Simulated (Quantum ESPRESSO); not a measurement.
## TaS2 under changes of volume

One of the cells (19.944 Å³/atom); the others are scaled copies at fixed shape and fractional positions:

```xyz
3
Lattice="1.6576 0.9570 6.2859 -1.6576 0.9570 6.2859 0.0000 -1.9140 6.2859" Properties=species:S:1:pos:R:3 pbc="T T T"
Ta    0.0000    0.0000    3.1445
S     0.0000    0.0000    7.8910
S     0.0000    0.0000   10.9716
```

Measurements of this composition are mostly on another form, of space group No. 194.

```yaml
Program: Quantum ESPRESSO 7.5
Functional: PBE
Potentials_or_basis: SSSP 1.3 efficiency PBE
Cutoff: 748 eV
Density_cutoff: 5987 eV
k_mesh: 9 × 9 × 9
Occupations: fermi-dirac, width 0.05 eV
Spin: no spin polarisation
```

```csv
volume (Å³/atom),energy over the lowest point (meV/atom),pressure (GPa),largest force (eV/Å)
19.130,43.40,10.4,1.228
19.537,?,?,?
19.944,7.19,4.1,0.509
20.351,0.34,1.4,0.189
20.758,0.00,-1.0,0.110
```

Q: What does the run at 19.537 Å³/atom give?

A: Energy over the lowest point 21.28 meV/atom; pressure 7.1 GPa; largest force 0.855 eV/Å.

Worked out: A Birch-Murnaghan fit of order 2 (a polynomial in V^(-2/3)) to the other rows has its minimum at 20.57 Å³/atom with B0 = V·E''(V) = 123 GPa at fixed shape and positions, which overstates the stiffness. It gives 21.30 meV/atom at 19.537 Å³/atom, against the run's 21.28, and -dE/dV = 7.1 GPa, against 7.1.

Energies are extrapolated to zero smearing.

Caveats: forces of over 1 eV/Å show positions far from the minimum, so gaps and moduli don't describe the material at rest (some runs).

Timing: 5 timed runs behind this (PBE single point; inputs of 3 atoms) took 4.6 to 4.7 min of wall time each (median 4.6 min), on one thread of Arm Neoverse V1. Launch command: `OMP_NUM_THREADS=1 pw.x -in pw.in > pw.out`. The hosts were shared with other jobs, which can slow a run.
